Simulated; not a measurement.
The system is CuO (Tenorite).

```
Cu O
1.0
     2.34185   -1.71130    0.00000
     2.34185    1.71130    0.00000
    -0.85003    0.00000    5.05787
Cu O
2 2
Cartesian
  0.7459 -0.8557 2.5289
  1.1709 0.8557 0.0000
  1.7043 0.2793 3.7934
  2.1293 -0.2793 1.2645
```

| Property | Result |
| --- | --- |
| Program | unnamed code |
| Task | relaxation of cell and atoms |
| Functional | PBE |
| Dispersion | D4 |
| Potentials or basis | built-in PAW |
| Cutoff | 420 eV (not typed: the program's choice for these potentials) |
| k mesh | 10 × 10 × 5 |
| Occupations | fermi-dirac, width 0.05 eV |
| Spin | no spin polarisation |

At the start: volume 10.13 Å³/atom.

Where does the relaxation end?

It ends after 22 steps and the volume is 10.90 Å³/atom (+7.5 %); space group P4_2/mmc (No. 131, to 0.05 Å).

Step by step:
| step | energy change (eV) | largest force (eV/Å) | volume (Å³) |
| --- | --- | --- | --- |
| 1 | 0.0000 | 0.2607 | 40.54 |
| 2 | -0.0160 | 0.2314 | 41.11 |
| 3 | -0.0441 | 0.0378 | 41.93 |
| 4 | -0.0487 | 0.0104 | 42.65 |
| 5 | -0.0561 | 0.0001 | 42.47 |
| 6 | -0.0559 | 0.0005 | 42.53 |
| 7 | -0.0849 | 0.0011 | 42.53 |
| 8 | -0.0966 | 0.0123 | 42.96 |
| 9 | -0.0984 | 0.0394 | 43.50 |
| 10 | -0.1001 | 0.0014 | 43.33 |
| 11 | -0.1000 | 0.0003 | 43.35 |
| 12 | -0.1114 | 0.0019 | 43.35 |
| 13 | -0.1147 | 0.0018 | 43.50 |
| 14 | -0.1149 | 0.0001 | 43.55 |
| 15 | -0.1150 | 0.0005 | 43.55 |
| 16 | -0.1149 | 0.0000 | 43.55 |
| 17 | -0.1175 | 0.0005 | 43.55 |
| 18 | -0.1180 | 0.0002 | 43.59 |
| 19 | -0.1180 | 0.0000 | 43.59 |
| 20 | -0.1185 | 0.0002 | 43.59 |
| 21 | -0.1186 | 0.0005 | 43.60 |
| 22 | -0.1187 | 0.0005 | 43.60 |

Final structure:
```
Cu O
1.0
     2.06020   -2.05302    0.16073
     2.06020    2.05302    0.16073
    -0.40066    0.00000    5.12278
Cu O
2 2
Cartesian
  0.8298 -1.0265 2.6418
  1.0301 1.0265 0.0804
  1.7597 0.0001 4.0028
  1.9600 -0.0001 1.4414
```

Caveat: the plane-wave basis is chosen anew once the cell has moved, so the energies of steps on either side of that aren't comparable; the pressure holds a Pulay correction of +0.7 GPa for the finite cutoff; the run has no spin polarisation.

Run time: the PBE+D4 cell relaxation behind this (4 atoms in its input) took 5.6 min of wall time on 2 threads of Intel Xeon at 2.5 GHz (Skylake/Cascade Lake), with a peak memory of 0.46 GiB. Launch command: `dft run input.yaml --threads 2 --pin off --max-ram 5120MiB --backend cpu --events-out ev --progress --plain --runs-dir out`. The host was shared, so the time is rough. The program was a development build.
